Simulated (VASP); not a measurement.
# Find the fault: Pb, partial densities around the Fermi level

Pb, Fm-3m (no. 225), 1 atom in the cell. PBE, partial densities in energy windows; PAW potentials Pb_d (PBE set).

The run ends normally, but its results are wrong: shares of the elements in the window off by up to 1.000; states in the windows, as if all were filled off by up to 100 % of the largest value.

The input:

INCAR.step1:
```
SYSTEM = Pb
  PREC = Accurate
  ENCUT = 500
  EDIFF = 1E-6
  ISMEAR = 0
  SIGMA = 0.05
  LASPH = .TRUE.
  LREAL = .FALSE.
  ALGO = Normal
  NELM = 120
  LWAVE = .TRUE.
  LCHARG = .FALSE.
  NBANDS = 17
  KPAR = 2
  GGA = PE
```

INCAR.step2, as INCAR.step1 but for:
```
- LWAVE = .TRUE.
- KPAR = 2
+ ISTART = 1
+ LWAVE = .FALSE.
+ LPARD = .TRUE.
+ NBMOD = -2
+ EINT = -0.25 0.25
```

INCAR.step3, as INCAR.step2 but for:
```
- EINT = -0.25 0.25
+ EINT = -1 0
```

INCAR.step4 to INCAR.step5 change the same tag again: EINT = 0 1, 1 2.

KPOINTS:
```
Automatic mesh
0
Gamma
  11 11 11
  0 0 0
```

POSCAR:
```
Pb
1.0
    0.0000000000      2.4750200000      2.4750200000
    2.4750200000      0.0000000000      2.4750200000
    2.4750200000      2.4750200000      0.0000000000
Pb
1
Direct
    0.0000000000      0.0000000000      0.0000000000
```

Commands (each step's output is kept before the next begins):
```
cat potpaw_PBE.64/Pb_d/POTCAR > POTCAR
cp INCAR.step1 INCAR
mpirun -np 2 vasp_std > vasp.out
cp INCAR.step2 INCAR
mpirun -np 1 vasp_std > vasp.out
cp INCAR.step3 INCAR
mpirun -np 1 vasp_std > vasp.out
cp INCAR.step4 INCAR
mpirun -np 1 vasp_std > vasp.out
cp INCAR.step5 INCAR
mpirun -np 1 vasp_std > vasp.out
```

## Answer

Cause: window meant from the Fermi level but read as absolute energies. NBMOD = -3 counts EINT from the Fermi level, and NBMOD = -2 takes it as absolute energies.

Changes that mend it:
```
(steps 2 and 3 and 4 and 5)
- NBMOD = -2
+ NBMOD = -3
```

The working inputs serve as the yardstick here. Their own meshes and cutoffs needn't be converged.

Timing: 3 timed runs behind this needed 17 s to 7.6 min of wall time each, on 2 MPI ranks of Intel Xeon Platinum 8259CL (Skylake/Cascade Lake). For example: PBE relaxation, 7.6 min. The hosts were shared, so the times are rough.
